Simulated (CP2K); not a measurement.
Crystal: TiSe2.

```xyz
3
Lattice="3.5360 0.0000 0.0000 -1.7680 3.0623 0.0000 0.0000 0.0000 6.0040" Properties=species:S:1:pos:R:3 pbc="T T T"
Se    1.7680    1.0208    4.4718
Se    0.0000    2.0415    1.5322
Ti    0.0000    0.0000    0.0000
```

Base run:

- Program: CP2K 2026.2
- Functional: r2SCAN
- Dispersion: D4
- Potentials or basis: POTENTIAL_UZH Se GTH-SCAN-q6, Ti GTH-SCAN-q12; TZVP-MOLOPT-SCAN-GTH basis
- Density cutoff: 9184 eV
- k mesh: 9 × 9 × 5
- Occupations: fermi-dirac, width 0.05 eV
- Spin: no spin polarisation

Its results: band gap on the k mesh none (metal or under the smearing width); pressure 0.1 GPa; largest force 0.150 eV/Å.

Question: After a change of settings the same cell gave: band gap on the k mesh none (metal or under the smearing width); pressure 0.9 GPa; largest force 0.150 eV/Å. Which change was it?
A. dispersion from D4 to D3(BJ)+ATM
B. dispersion from D4 to D3(BJ)
C. dispersion from D4 to none

Answer: C.

Dispersion adds attraction, which lowers the pressure at fixed volume and, as a term added to the energy, leaves the levels alone.

Caveats: the basis of atomic orbitals isn't converged, which shifts pressures, moduli and gaps.

Time and hardware: 5 timed runs behind this (inputs of 3 atoms) needed 1.8 to 2 min of wall time each (median 1.9 min), on one thread of Arm Neoverse V1. Of these: r2SCAN+D3(BJ) single point, 1.8 min; r2SCAN+D4 single point, 1.8 min; r2SCAN single point, 1.9 min. The times give a sense of scale, and aren't a controlled comparison. The hosts were shared with other jobs.
